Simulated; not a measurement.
## NaH: Co on a Na site

Method: DFT PBE, scalar-relativistic, plane waves, PAW. (420 eV cutoff, 2×2×2 k-mesh, shifted by half a step, Gaussian smearing of 0.01 eV, collinear spin)

Host crystal, relaxed:

```cif
data_structure
_symmetry_space_group_name_H-M 'P 1'
_symmetry_Int_Tables_number 1
_cell_length_a 3.4160
_cell_length_b 3.4160
_cell_length_c 3.4160
_cell_angle_alpha 60.000
_cell_angle_beta 60.000
_cell_angle_gamma 60.000
_cell_volume 28.19
loop_
_atom_site_label
_atom_site_type_symbol
_atom_site_fract_x
_atom_site_fract_y
_atom_site_fract_z
_atom_site_occupancy
Na1 Na 0.00000 0.00000 0.00000 1
H1 H 0.50000 0.50000 0.50000 1
```

Supercell of 32 atoms, rows in host cell vectors: 3 -1 -1; -1 3 -1; -1 -1 3. Atoms relax at the host's cell, keeping the symmetry that the supercell leaves at the site. The cell is small, so energies carry finite-size errors of tenths of an eV. The host's Kohn–Sham gap is 3.76 eV. Atoms are taken from and returned to the elements' standard states. Charged cells are corrected for image charges with the computed static dielectric tensor (mean 10.1) and aligned with the host's potential at far atoms (alignment terms reach 0.07 eV; the program doubts the alignment in some charges, where it is up to 0.02 eV). No band-filling term is added, and the Fermi level counts from the host's valence band top.

Defect: Co on a Na site at (0.000, 0.000, 0.000) of the host cell.

Task: What is the formation energy of the neutral defect?

Result: 1.99 eV.

Task: Does the neutral defect carry a moment, and how do its surroundings relax?

Result: It changes the cell's moment by 2.00 μB. The nearest neighbours before are 6 H at 2.42 Å; after relaxation the atoms near the site are 6 H at 1.85 Å; the largest move is 0.56 Å.

Task: Charges +1, 0, -1 were computed. Which is stable where in the gap?

Result: Among the charges computed the stable one is +1 at the valence band top, changing to 0 at 2.63 eV. In charge +1, -1 the cell has partly filled bands: a level of the defect may be part filled, the carrier may sit in the host's bands, or levels may cross between the k points, so transitions that involve it are doubtful. Levels between neighbouring charges: (+1/0) 2.63 eV, (0/-1) 3.86 eV.

Time and hardware: 7 of the runs behind this took 2.2 to 45 s of wall time each (median 24 s), on 1 to 4 threads of Arm Neoverse V2 (where recorded). Among them: PBE single point, 2.5 s on 4 threads; PBE relaxation (3 runs), 24 to 26 s each on 4 threads. Each time covers all that its run computed. Some machines were shared with other jobs. The program was a development build.
